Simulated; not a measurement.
Computed with DFT PBE, scalar-relativistic, plane waves, PAW. All cells share a 420 eV cutoff and Γ-centred k meshes spaced at most 0.3 Å⁻¹ (0.19 for metals, 2π included).

All energies are static (0 K, no zero-point motion). The comparison covers the computed candidates alone. For metals, differences of a few meV/atom aren't resolved. No run is spin-polarised.

7 distinct structures were compared, and only named types are asked about.

(1) Which is lower for AlAs, the zinc blende or the rock salt structure, and by how much?

(2) Which is lower for AlAs, the tungsten carbide or the rock salt structure, and by how much?

(3) Which is lower for AlAs, the wurtzite or the tungsten carbide structure, and by how much?

Answers

(1) The zinc blende structure, by 281 meV/atom. It takes 23.5 Å³/atom against 18.7.

(2) The rock salt structure, by 153 meV/atom. It takes 18.7 Å³/atom against 19.5.

(3) The wurtzite structure, by 429 meV/atom. It takes 23.5 Å³/atom against 19.5.

Time and hardware: 15 of the runs behind this (PBE cell relaxation) took 2 s to 4 min of wall time each (median 22 s), on 1 to 4 threads of various Arm Neoverse and Intel Xeon processors (where recorded). Some hosts were shared with other jobs. The program was a development build.
